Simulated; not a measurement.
# CaBi2O4 — 209Bi nuclear quadrupole resonance

Cell: a Materials Project structure (computed, not necessarily an observed phase), atoms as given.

Space group R3m:H (No. 160); a = 7.0469, c = 17.2922 Å, γ = 120.00°.

| site | Wyckoff | site symmetry | x | y | z |
| --- | --- | --- | --- | --- | --- |
| Ca1 | 3a | 3m | 0.0000 | 0.0000 | 0.0021 |
| Ca2 | 3a | 3m | 0.0000 | 0.0000 | 0.6253 |
| Bi3 | 3a | 3m | 0.0000 | 0.0000 | 0.2477 |
| Bi4 | 9b | .m | 0.1692 | 0.8308 | 0.4567 |
| O7 | 9b | .m | 0.3138 | 0.1569 | 0.5403 |
| O10 | 3a | 3m | 0.0000 | 0.0000 | 0.3789 |
| O11 | 3a | 3m | 0.0000 | 0.0000 | 0.8663 |
| O12 | 9b | .m | 0.1529 | 0.8471 | 0.7129 |

One atom of each set is listed; the run and its k-mesh use a cell of 14 atoms with edges of 7.06, 7.06, 7.06 Å.

All values are calculated (DFT, PBE, plane waves and PAW, with spin–orbit coupling, 420 eV cutoff, Γ-centred 4×4×4 k-points, Fermi–Dirac smearing 0.02 eV), not measured.

209Bi: I = 9/2, Q = -516.0 mb (year-2017 value). Static lattice, zero field.

Sites with a gradient: Bi3 (1 atom; 4 O at 2.27 Å); Bi4 (3 atoms; 6 O at 2.35–2.46 Å).

Task: The simulated spectrum has lines at 4.88, 9.75, 14.6, 16.7, 17.6, 19.5, 24.5, 25.7, 34.3 MHz. Sort them into the sets that belong together, and say which site each set most likely comes from.

Result: For I = 9/2 and η = 0 the lines are |C_Q|/24 times 1, 2, 3 and 4; η shifts the lowest up most. At large η the states mix, and weaker lines appear at sums of the main ones; lines under 5 % of the strongest are left out. Bi3: 4.88, 9.75, 14.6, 19.5 MHz (|C_Q| = 117 MHz, η = 0.00). Bi4: 16.7, 17.6, 24.5, 25.7, 34.3 MHz (|C_Q| = 167 MHz, η = 0.95).

The sites follow from the calculation. An axis of threefold or higher order runs through Bi3, so V_zz lies along it and η is zero. Like point charges on the first shell alone (each adding as 1/d³) would give the same order.

Newer work puts Q(²⁰⁹Bi) near −420 mb, which would lower these couplings by about a fifth.

Cost: the run behind this (14 atoms in its input) took 6.3 min (wall time) on one thread of Intel Xeon Platinum 8375C (Ice Lake). Command: `dft run input.yaml --threads 1 --pin off --max-ram 2560MiB --backend cpu --events-out ev --progress --plain --runs-dir out`. The host was shared, so the time is rough. The program was a development build.
